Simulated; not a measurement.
Input for the program (plane-wave DFT, PAW):

```yaml
crystal:
  lattice:
    - [4.70618412, 0.01203, 0.01525404]
    - [0.01203, 4.7480004, 0.0190074]
    - [0.02600034, 0.0323979, 8.04115878]
  atoms:
    - { symbol: K, position: [0.5218848712, -0.0124875312, 0.6368448183] }
    - { symbol: K, position: [0.0048150457, 0.4735619285, 0.3624785174] }
    - { symbol: Mg, position: [-0.0073815461, 0.0131130507, 0.0152304316] }
    - { symbol: Mg, position: [0.525964256, 0.4953034081, -0.0155193855] }
    - { symbol: Sb, position: [0.4676163757, 0.0167352452, 0.1969129724] }
    - { symbol: Sb, position: [-0.0129010806, 0.5137759767, 0.8040514265] }
basis:
  ecutwfc: 420
kpoints:
  mp_grid: { grid: [6, 6, 4] }
hamiltonian:
  xc: pbe
scf:
  occupations: { method: gaussian, width: 0.02 }
output:
  forces: true
  stress: true
  eigenvalues: true
  populations: true
```

Command:
```bash
dft run input.yaml --threads 1 --pin off --max-ram 1331MiB --backend cpu --events-out ev --progress --plain --runs-dir out
```

Computed with DFT PBE, scalar-relativistic, plane waves, PAW.

Part of what the program printed, abridged:

```
Pseudopotentials: kind: paw
Pseudopotential: K, paw, valence charge 9, recommended cutoff 420 eV (normal)
Pseudopotential: Mg, paw, valence charge 10, recommended cutoff 420 eV (normal)
Pseudopotential: Sb, paw, valence charge 15, recommended cutoff 420 eV (normal)
Functional definition: PBE
Crystal: 6 atoms, lattice volume = 179.673 Å³
Basis set: ecut = 420 eV, 3515 PW (Γ), exchange–correlation on 64×64×108 points (8 copies of the dense FFT grid, shifted against one another)
Bands: 41, of which v1, the nominal top of the filled ones, is band 34 counted from 1 (33 counted from 0)
Symmetry: 1 space group operations
Space group: P1 (ITA 1), of the structure as read, at distance tolerance 5.6e-5 Å
k-points: 76 of 144 (time reversal used)
Initial density: superposition of atomic densities (neutral atoms: chi_scale 0, normalization atom), corrected by the library's trained network
Initial wavefunctions: pseudopotential atomic-orbital guess
Functional: x = pbe(κ = 0.804, μ = 0.21951497), c = pbe(β = 0.06672455)
SCF iter   1: F=—  HF=-19895.304604 eV  |F-HF|=—  |Δ(HF+E_count)|=         —  Δρ=1.18e-3  dr2=3.99e-3  ethr=1.77e-3  ⟨swp⟩=9.8  Hψ=15525  notcnv=0
SCF iter   2: F=—  HF=-19895.304230 eV  |F-HF|=—  |Δ(HF+E_count)|=   3.74e-4  Δρ=7.60e-4  dr2=2.17e-3  ethr=5.86e-6  ⟨swp⟩=2.5  Hψ=6637  notcnv=0  defer=127
SCF iter   3: F=—  HF=-19895.304224 eV  |F-HF|=—  |Δ(HF+E_count)|=   6.12e-6  Δρ=3.22e-4  dr2=5.83e-4  ethr=3.19e-6  ⟨swp⟩=3.0  Hψ=6053  notcnv=0  defer=127
SCF iter   4: F=—  HF=-19895.304154 eV  |F-HF|=—  |Δ(HF+E_count)|=   6.97e-5  Δρ=1.65e-4  dr2=1.07e-4  ethr=8.57e-7  ⟨swp⟩=2.0  Hψ=3359  notcnv=0  defer=127
SCF iter   5: F=—  HF=-19895.304128 eV  |F-HF|=—  |Δ(HF+E_count)|=   2.58e-5  Δρ=6.21e-5  dr2=1.90e-5  ethr=1.57e-7  ⟨swp⟩=2.0  Hψ=3462  notcnv=0  defer=127
SCF iter   6: F=—  HF=-19895.304195 eV  |F-HF|=—  |Δ(HF+E_count)|=   6.62e-5  Δρ=7.58e-6  dr2=2.76e-7  ethr=2.79e-8  ⟨swp⟩=2.1  Hψ=3669  notcnv=0  defer=127
SCF iter   7: F=-19895.304195 eV  HF=-19895.304195 eV  |F-HF|=2.39e-8  |Δ(HF+E_count)|=   1.25e-8  Δρ=3.16e-6  dr2=4.37e-8  ethr=1.47e-10  ⟨swp⟩=10.8  Hψ=15625  notcnv=0
SCF 1 converged in 7 iterations: F = -19895.304195 eV  dr2 = 4.37e-8
SCF converged after 7 iterations
Free energy (F): -19895.304195 eV
Harris-Foulkes:  -19895.304195 eV  (|F-HF|=2.39e-8)
Internal energy: -19895.304195 eV  (E = F + TS)
E sigma→0 (E₀):  -19895.304195 eV
Fermi energy:    6.809589 eV
--- Per-component energies (eV) ---
  E_band       = -1290.812887
  E_kinetic    = 1079.452632
  E_local      = -8729.877896  (includes V_loc(G=0)·N_el)
  E_nonlocal   = 943.512288
  E_hartree    = 3562.773498
  E_xc         = -607.526118
  E_vxc        = -600.455183  (∫ρ·V_xc dr)
  E_paw        = -11302.632962  (= ΣΔE_a)
  E_vpaw       = -1108.997106  (= ΣTr[D̂ρ^β])
  E_aug_tail   = -0.000016  (compensation charges beyond the density's cutoff)
  E_ewald      = -4841.005622
  E_smearing   =  0.000000  (= −TS)
--- Forces (eV/Å), atoms counted from 1 ---
  atom   1  K     -0.20238600     0.12345176     0.09739233
  atom   2  K     -0.14347469     0.27840036    -0.06371274
  atom   3  Mg    -0.35051740    -0.16546235    -0.57323109
  atom   4  Mg    -1.16844366     0.28944864     0.73029665
  atom   5  Sb     0.79890509    -0.44398587     0.60598255
  atom   6  Sb     1.06592195    -0.08185910    -0.79673553
--- Stress (GPa, compression-positive) ---
        4.703007      -0.340695      -0.272560
       -0.340695       2.435838      -0.328049
       -0.272560      -0.328049       3.427652
  P = ⅓ Tr σ = 3.5222 GPa (35.222 kbar)
--- Band table (eV; the first three rows and the last of 76) ---
  k-point 0: bands = ["-69.4676", "-69.4646", "-36.2318", "-36.2276", "-36.2247", "-36.2172", "-36.2148", "-36.2073", "-24.5259", "-24.5015", "-21.3977", "-21.3761", "-21.3752", "-21.3693", "-21.3649", "-21.3634", "-21.3599", "-21.3556", "-21.3465", "-21.3452", "-8.0972", "-8.0783", "-8.0614", "-8.0272", "-7.9814", "-7.9703", "-3.0837", "-2.0393", "3.1842", "4.6417", "4.7223", "5.5530", "5.9488", "6.1367", "7.4532", "7.6774", "7.7771", "9.2834", "10.3168", "10.5797", "10.6403"]
  k-point 1: bands = ["-69.4676", "-69.4646", "-36.2318", "-36.2276", "-36.2247", "-36.2172", "-36.2148", "-36.2073", "-24.5259", "-24.5015", "-21.3977", "-21.3761", "-21.3752", "-21.3693", "-21.3648", "-21.3634", "-21.3599", "-21.3556", "-21.3465", "-21.3452", "-8.0955", "-8.0781", "-8.0609", "-8.0309", "-7.9815", "-7.9704", "-3.0407", "-2.0892", "3.2860", "4.6219", "4.7089", "5.1248", "5.9509", "6.1512", "7.5471", "7.8733", "8.4319", "8.8558", "10.5546", "10.7213", "10.8413"]
  k-point 2: bands = ["-69.4676", "-69.4646", "-36.2318", "-36.2276", "-36.2247", "-36.2172", "-36.2148", "-36.2073", "-24.5258", "-24.5016", "-21.3976", "-21.3761", "-21.3752", "-21.3693", "-21.3648", "-21.3634", "-21.3599", "-21.3556", "-21.3465", "-21.3452", "-8.0936", "-8.0778", "-8.0603", "-8.0348", "-7.9817", "-7.9706", "-2.9928", "-2.1440", "3.4257", "4.5624", "4.6902", "4.7920", "5.9588", "6.1660", "7.6792", "8.1174", "8.5234", "9.2373", "9.8539", "11.1925", "11.2717"]
  k-point 75: bands = ["-69.4675", "-69.4647", "-36.2318", "-36.2274", "-36.2249", "-36.2207", "-36.2110", "-36.2077", "-24.5155", "-24.5067", "-21.3972", "-21.3762", "-21.3746", "-21.3693", "-21.3642", "-21.3632", "-21.3591", "-21.3556", "-21.3467", "-21.3444", "-8.1340", "-8.1308", "-8.0469", "-8.0414", "-7.9979", "-7.9904", "-2.0224", "-1.9815", "2.6337", "2.7095", "4.3691", "4.4211", "4.4963", "4.5785", "8.9344", "8.9574", "9.3390", "9.3745", "9.8017", "9.8532", "11.2518"]
--- Löwdin populations: 6 sites ---
  site symbol q [e]
     0      K      8.3750
     1      K      8.3742
     2     Mg      8.7213
     3     Mg      8.7188
     4     Sb     16.6506
     5     Sb     16.6550
  spilling = 0.007428 (of n_electrons = 68.000000)
```

Self-consistency was reached.

Run time: the PBE single point behind this (6 atoms in its input) took 75 s of wall time on one thread (processor not recorded). The program was a development build.
